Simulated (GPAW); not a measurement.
Hf:

```
Hf
1.0
     0.00000    2.22000    2.22000
     2.22000    0.00000    2.22000
     2.22000    2.22000    0.00000
Hf
1
Direct
  0.00000 0.00000 0.00000
```

This isn't the form of Hf at room conditions, which is hcp.

| Property | Result |
| --- | --- |
| Program | GPAW 26.7.0 |
| Task | relaxation of cell and atoms |
| Functional | PBEsol |
| Dispersion | D4 |
| Potentials or basis | PAW data sets generated in the run's folder for this functional |
| Cutoff | 600 eV |
| Basis | pw |
| k mesh | 10 × 10 × 10 |
| Occupations | fermi-dirac, width 0.05 eV |
| Spin | no spin polarisation |

At the start: pressure -2.1 GPa; volume 21.88 Å³/atom.

How do energy, volume and symmetry change on relaxing?

Over 3 steps the energy falls by 3.0 meV/atom and the volume is 21.47 Å³/atom (-1.9 %); space group Fm-3m (No. 225, to 0.05 Å).

Step by step:
| step | energy change (eV) | largest force (eV/Å) | pressure (GPa) | volume (Å³) |
| --- | --- | --- | --- | --- |
| 1 | 0.0000 | 0.0000 | -2.10 | 21.88 |
| 2 | -0.0026 | 0.0000 | -0.77 | 21.62 |
| 3 | -0.0030 | 0.0000 | 0.02 | 21.47 |

Final structure:
```yaml
crystal:
  lattice:
    - [0.00000, 2.20581, 2.20581]
    - [2.20581, 0.00000, 2.20581]
    - [2.20581, 2.20581, 0.00000]
  atoms:
    - { symbol: Hf, position: [0.00000, 0.00000, 0.00000] }
```

Caveat: the real-space grid changes only in steps as the cell moves; pairwise dispersion overbinds metals, which lowers pressure and volume.

Timing: the PBEsol+D4 cell relaxation behind this took 28 s (wall time) on one thread of Arm Neoverse V2. The host was shared, so the time is rough.
